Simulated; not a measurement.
Input and command of a calculation (plane waves; scalar-relativistic PAW potentials unless the input names others):

```yaml
crystal:
  lattice:
    - [2.6497161937, -2.592573865, 0.0]
    - [2.6497161937, 2.592573865, 0.0]
    - [0.0, 0.0, 4.141818]
  atoms:
    - { symbol: H, position: [0.95329563, 0.04670437, 0.06850889] }
    - { symbol: H, position: [0.45329563, 0.54670437, 0.43149111] }
    - { symbol: H, position: [0.54670437, 0.45329563, 0.56850889] }
    - { symbol: H, position: [0.04670437, 0.95329563, 0.93149111] }
basis:
  ecutwfc: 420
kpoints:
  mp_grid: { grid: [6, 5, 7] }
hamiltonian:
  xc: lda
scf:
  occupations: { method: gaussian, width: 0.05 }
  max_iter: 100
output:
  forces: true
  eigenvalues: true
  stress: true
```

```bash
dft run input.yaml --threads 1 --pin off --max-ram 1228MiB --backend cpu --events-out ev --progress --plain --runs-dir out
```

Abridged log:
```
Warning: crystal.symmetry: narrowed to the stabiliser of the k-point mesh — unitary ops 8 → 4; excluded 4 operations that carry a point of the 6×5×7 mesh (shift [0, 0, 0]) off the mesh (the run samples exactly the mesh kpoints.mp_grid names, as under crystal.symmetry.detect: false, and its converged state has the mesh's symmetry, not the crystal's; ε∞, the Born charges and the force constants of a linear response (`dielectric:` by the response, `phonons.method: dfpt`) are averaged over those of the crystal's operations that the state keeps within a tolerance, where `mesh_tensors`, `unaveraged_ ...
Pseudopotentials: kind: paw
Pseudopotential: H, paw, valence charge 1, recommended cutoff 420 eV (normal)
Functional definition: SPW92
Crystal: 4 atoms, lattice volume = 56.905 Å³
Basis set: ecut = 420 eV, 1113 PW (Γ)
Bands: 6, of which v1, the nominal top of the filled ones, is band 2 counted from 1 (1 counted from 0)
Symmetry: 4 space group operations
k-points: 64 of 210
Initial density: superposition of atomic densities (neutral atoms: chi_scale 0, normalization atom), corrected by the library's trained network
Initial wavefunctions: pseudopotential atomic-orbital guess
Functional: x = slater, c = lda
SCF iter   1: F=—  HF=-62.028793 eV  |F-HF|=—  |Δ(HF+E_count)|=         —  Δρ=7.68e-3  dr2=2.60e-2  ethr=1.77e-3  ⟨swp⟩=3.2  Hψ=3005  notcnv=0
SCF iter   2: F=—  HF=-62.019364 eV  |F-HF|=—  |Δ(HF+E_count)|=   9.43e-3  Δρ=2.57e-3  dr2=2.95e-3  ethr=6.50e-4  ⟨swp⟩=1.0  Hψ=896  notcnv=0
SCF iter   3: F=—  HF=-62.018284 eV  |F-HF|=—  |Δ(HF+E_count)|=   1.08e-3  Δρ=1.72e-4  dr2=6.12e-6  ethr=7.39e-5  ⟨swp⟩=2.0  Hψ=511  notcnv=0
SCF iter   4: F=—  HF=-62.018284 eV  |F-HF|=—  |Δ(HF+E_count)|=   4.35e-7  Δρ=3.70e-5  dr2=5.25e-7  ethr=1.53e-7  ⟨swp⟩=2.0  Hψ=499  notcnv=0
SCF iter   5: F=-62.018284 eV  HF=-62.018284 eV  |F-HF|=3.32e-9  |Δ(HF+E_count)|=   2.03e-7  Δρ=4.87e-6  dr2=7.39e-9  ethr=1.31e-8  ⟨swp⟩=1.9  Hψ=489  notcnv=0
SCF iter   6: F=-62.018284 eV  HF=-62.018284 eV  |F-HF|=1.35e-13  |Δ(HF+E_count)|=   2.13e-9  Δρ=9.86e-8  dr2=1.85e-12  ethr=1.85e-10  ⟨swp⟩=1.2  Hψ=1098  notcnv=0
SCF 1 converged in 6 iterations: F = -62.018284 eV  dr2 = 1.85e-12
SCF converged after 6 iterations
Free energy (F): -62.018284 eV
Harris-Foulkes:  -62.018284 eV  (|F-HF|=1.35e-13)
Internal energy: -62.018284 eV  (E = F + TS)
E sigma→0 (E₀):  -62.018284 eV
Fermi energy:    -3.923804 eV
--- Forces (eV/Å), atoms counted from 1 ---
  atom   1  H      0.00001829     0.51699526     0.60576172
  atom   2  H      0.00001829     0.51699526    -0.60576172
  atom   3  H     -0.00001829    -0.51699526     0.60576172
  atom   4  H     -0.00001829    -0.51699526    -0.60576172
--- Stress (GPa, compression-positive) ---
       -0.525643       0.000973       0.000000
        0.000973       0.781734       0.000000
        0.000000       0.000000       1.394930
  P = ⅓ Tr σ = 0.5503 GPa (5.503 kbar)
```

One setting here is unusual or wrong in general: a mesh that breaks the symmetry (kpoints.mp_grid.grid: [6, 6, 6] → [6, 5, 7]). For this cell it did little harm to the result: the run converged in 6 SCF iterations (reference: 6) with an energy at zero smearing within 0.01 meV/atom of the reference's, pressure 0.55 GPa, largest force 0.796 eV/Å, gap on the mesh 8.76 eV. The program drops the symmetry operations that the mesh breaks, which leaves more k-points to solve, 64 here. A reference run from the same start on usual settings converged with pressure 0.55 GPa, largest force 0.796 eV/Å, gap on the mesh 8.70 eV.

Cost: 3 timed runs behind this (inputs of 4 atoms) took 1.3 to 1.5 s of wall time each, on one thread (processor not recorded). The program was a development build.
